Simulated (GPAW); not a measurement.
Wanted: an ASE script for a GPAW 26.7.0 run.

```
Task                : relaxation of cell and atoms
Functional          : revPBE
Potentials or basis : the program's PAW data sets (release 1.2.1) made for this functional
Cutoff              : 800 eV
Basis               : pw
k mesh              : 10 × 10 × 8
Occupations         : fermi-dirac, width 0.05 eV
Spin                : no spin polarisation
Maxiter             : 150
Optimizer           : BFGS
Fmax                : 0.02 eV/Å
Max steps           : 40
Convergence         : density=1e-05 forces=0.0001
```

The structure of MgB2 lies in MgB2.xyz:

```xyz
3
Lattice="3.0850000000 0.0000000000 0.0000000000 -1.5425000000 2.6716883707 0.0000000000 0.0000000000 0.0000000000 3.5230000000" Properties=species:S:1:pos:R:3 pbc="T T T"
Mg     0.0000000000      0.0000000000      0.0000000000
B      1.5425000002      0.8905627901      1.7615000000
B     -0.0000000002      1.7811255806      1.7615000000
```

The input as run:

run.py

```python
from ase.filters import FrechetCellFilter
from ase.io import read, write
from ase.optimize import BFGS
from gpaw import GPAW, PW

atoms = read('MgB2.xyz')

calc = GPAW(mode=PW(800),
            xc='revPBE',
            kpts={'size': (10, 10, 8), 'gamma': True},
            occupations={'name': 'fermi-dirac', 'width': 0.05},
            nbands=17,
            convergence={'density': 1e-05, 'forces': 0.0001},
            maxiter=150,
            txt='gpaw.txt')
atoms.calc = calc
opt = BFGS(FrechetCellFilter(atoms), trajectory='relax.traj', logfile='-')
done = opt.run(fmax=0.02, steps=40)
calc.write('gs.gpw')
write('result.traj', atoms)
print('Converged:', done)
print('Cell:', atoms.cell.cellpar().round(4))
print('Volume:', round(atoms.get_volume(), 4))
print(atoms.get_scaled_positions().round(5))
```

Potentials or basis: the program's PAW data sets (release 1.2.1) made for this functional, pw.

Run with:

```console
$ OMP_NUM_THREADS=1 python run.py
```

It gave:

```
Relaxed volume                         : 9.78 Å³/atom
Relaxed cell                           : a = 3.096 Å, b = 3.096 Å, c = 3.533 Å, α = 90.00°, β = 90.00°, γ = 120.00°
Space group after relaxing (to 0.05 Å) : P6/mmm (No. 191)
Energy gained by relaxing              : 0.6 meV/atom
Ionic steps                            : 3
Pressure after relaxing                : 0.0 GPa
Band gap on the k mesh                 : none (metal or under the smearing width)
```

Caveat: the real-space grid changes only in steps as the cell moves.

Run time: 84 s on 1 thread of Arm Neoverse V1 (shared host), peak memory 0.23 GiB.
